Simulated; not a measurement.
SiO₂: energy along a strain

SiO₂, P3_121, a = 4.925 Å, c = 5.417 Å. The program: r2SCAN, PAW, 500 eV, Γ-centred 6×6×4 mesh on 9 atoms, Gaussian smearing 0.05 eV; no spin polarisation. Cell vectors (Å): 4.925 0.000 0.000; -2.462 4.265 0.000; 0.000 0.000 5.417. The cell is strained by x per cent times the pattern (0 1 0 0 0 0) in the order xx yy zz yz xz xy (engineering shears), with fractional coordinates held. y is the free energy over the start, V0 = 12.644 Å³/atom. Points with a strain past 8.5 % were computed too (3) and aren't used here.

```
x (%) y (meV/atom)
-7.50             ?
-5.00         37.50
-2.50          8.97
 0.00          0.00
 2.50          8.44
 5.00         32.32
 7.50         69.86
```

Q: Fit y = c2 x² + c3 x³ to the other rows, get the stiffness along the pattern, and predict the missing energy.

A: Least squares on the rows shown. y = 1.3964 x² − 0.020601 x³. The clamped-ion stiffness p·C·p = 2 × 13.96 eV × 160.2 / 12.644 Å³ = 354 GPa, which is C22 in these axes. At x = -7.50 the fit asked for gives 87.24 meV/atom. The run gave 88.00 meV/atom, so the fit is 0.76 meV/atom too low, 0.86 % of the span of the series, against an rms of 0.04 meV/atom on the fitted rows. The row lies outside the fitted range. With a term in x⁴ added, a fit to the same known rows predicts 87.32 meV/atom, no real gain.

Timing: 10 of the runs behind this (r2SCAN single point; inputs of 9 atoms) took 6.8 to 9.4 s of wall time each (median 8.1 s), on 2 threads of Intel Xeon 6975P-C (Granite Rapids) or virtual AMD Turin (Zen 5). Launch command: `dft run input.yaml --threads 2 --pin off --max-ram 5120MiB --backend cpu --events-out ev --progress --plain --runs-dir out`. The hosts were shared with other jobs. The program was a development build.
